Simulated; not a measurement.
**Cr4InCuSe8 (F-43m): magnetic orders compared**

An exercise on one series of results from a longer session: the logs are not shown, and one member is left open.

Program: an electronic-structure code. Level of theory: DFT PBE, scalar-relativistic, plane waves, PAW. These are calculated values, not measurements.

## The system as given

The structure is cubic, space group F-43m (No. 216). Conventional cell: a = 10.684 Å, b = 10.684 Å, c = 10.684 Å, α = 90.00°, β = 90.00°, γ = 90.00°. Cr (site symmetry 3m) has 6 Se at 2.53 to 2.57 Å as nearest neighbours. Around In (site symmetry -43m) lie 4 Se at 2.60 Å. Cu (site symmetry -43m) is surrounded by 4 Se at 2.48 Å. Se (site symmetry 3m) is surrounded by 1 Cu at 2.48 Å and 3 Cr at 2.53 Å. Se (site symmetry 3m) is surrounded by 3 Cr at 2.57 Å and 1 In at 2.60 Å.

Coordinates:

```cif
data_structure
_symmetry_space_group_name_H-M 'P 1'
_symmetry_Int_Tables_number 1
_cell_length_a 7.5549
_cell_length_b 7.5549
_cell_length_c 7.5549
_cell_angle_alpha 60.000
_cell_angle_beta 60.000
_cell_angle_gamma 60.000
_cell_volume 304.91
loop_
_atom_site_label
_atom_site_type_symbol
_atom_site_fract_x
_atom_site_fract_y
_atom_site_fract_z
_atom_site_occupancy
Cr1 Cr 0.86156 0.37948 0.37948 1
Cr2 Cr 0.37948 0.37948 0.86156 1
Cr3 Cr 0.37948 0.37948 0.37948 1
Cr4 Cr 0.37948 0.86156 0.37948 1
In1 In 0.00000 0.00000 0.00000 1
Cu1 Cu 0.75000 0.75000 0.75000 1
Se1 Se 0.61599 0.15202 0.61599 1
Se2 Se 0.14052 0.14052 0.14052 1
Se3 Se 0.14052 0.14052 0.57845 1
Se4 Se 0.14052 0.57845 0.14052 1
Se5 Se 0.15202 0.61599 0.61599 1
Se6 Se 0.61599 0.61599 0.61599 1
Se7 Se 0.57845 0.14052 0.14052 1
Se8 Se 0.61599 0.61599 0.15202 1
```

An earlier run at PBE left this cell at 21.779 Å³/atom and 0.00 GPa (4×4×4 mesh).

Set-up of the first run:

Contents of input.yaml:

```yaml
crystal:
  lattice:
    - [0.0, 5.3421020553, 5.3421020553]
    - [5.3421020553, 0.0, 5.3421020553]
    - [5.3421020553, 5.3421020553, 0.0]
  atoms:
    - { symbol: Cr, position: [0.8615606541, 0.379479782, 0.379479782], spin: 3.0 }
    - { symbol: Cr, position: [0.379479782, 0.379479782, 0.8615606541], spin: 3.0 }
    - { symbol: Cr, position: [0.379479782, 0.379479782, 0.379479782], spin: 3.0 }
    - { symbol: Cr, position: [0.379479782, 0.8615606541, 0.379479782], spin: -3.0 }
    - { symbol: In, position: [0.0, 0.0, 0.0] }
    - { symbol: Cu, position: [0.75, 0.75, 0.75] }
    - { symbol: Se, position: [0.6159917271, 0.1520248188, 0.6159917271] }
    - { symbol: Se, position: [0.1405159688, 0.1405159688, 0.1405159688] }
    - { symbol: Se, position: [0.1405159688, 0.1405159688, 0.5784520936] }
    - { symbol: Se, position: [0.1405159688, 0.5784520936, 0.1405159688] }
    - { symbol: Se, position: [0.1520248188, 0.6159917271, 0.6159917271] }
    - { symbol: Se, position: [0.6159917271, 0.6159917271, 0.6159917271] }
    - { symbol: Se, position: [0.5784520936, 0.1405159688, 0.1405159688] }
    - { symbol: Se, position: [0.6159917271, 0.6159917271, 0.1520248188] }
basis:
  ecutwfc: 420
  ecutrho_ratio: 4
kpoints:
  mp_grid: { grid: [4, 4, 4] }
hamiltonian:
  xc: pbe
scf:
  occupations: { method: gaussian, width: 0.05 }
  lower_state_search: "off"
output:
  forces: true
  stress: true
  eigenvalues: true
  populations: true
magnetization:
  spin_polarized: true
```

Command:

```
> dft run input.yaml --threads 8 --pin off --max-ram 22528MiB --backend cpu --events-out ev --progress --plain --runs-dir out
```

Among the steps run: Ferrimagnetic, in the cell as typed; Antiferromagnetic, in the cell as typed; No spin polarisation.

One of the session's tables, all rows but one given; the rest of the session is left out.

It belongs to the step «The orders side by side». 

```
                                  order  above the lowest (meV/atom)  largest moment (μB)  pressure (GPa)  gap on the mesh (eV)
                          ferromagnetic                          0.0                 2.83             0.0                  0.00
    ferrimagnetic, in the cell as typed                            ?                    ?               ?                     ?
antiferromagnetic, in the cell as typed                         11.3                 2.73            -0.3                  0.33
                   no spin polarisation                        377.2                 0.00            -5.2                  0.02
```

**Question.** Estimate the row for ferrimagnetic, in the cell as typed.

As computed: above the lowest (meV/atom): 8.3; largest moment (μB): 2.78; pressure (GPa): -0.2; gap on the mesh (eV): 0.16. In the column «above the lowest (meV/atom)» it lies between ferromagnetic (0.0) and antiferromagnetic, in the cell as typed (11.3).

The first row is the run of the earlier session that started with parallel moments (-4963.8460 eV/atom).

Limits of these values: Only these orders were tried, at zero temperature; the one found in experiment may not be among them.

Wall-clock times with 14 atoms in the input, where recorded: PBE single point (3 runs), 5 to 35 s each; PBE cell relaxation, 60 s. They ran on 8 threads of Intel Xeon Platinum 8375C (Ice Lake). Each time covers all that its run computed. The hosts were shared, and the program was a development build.
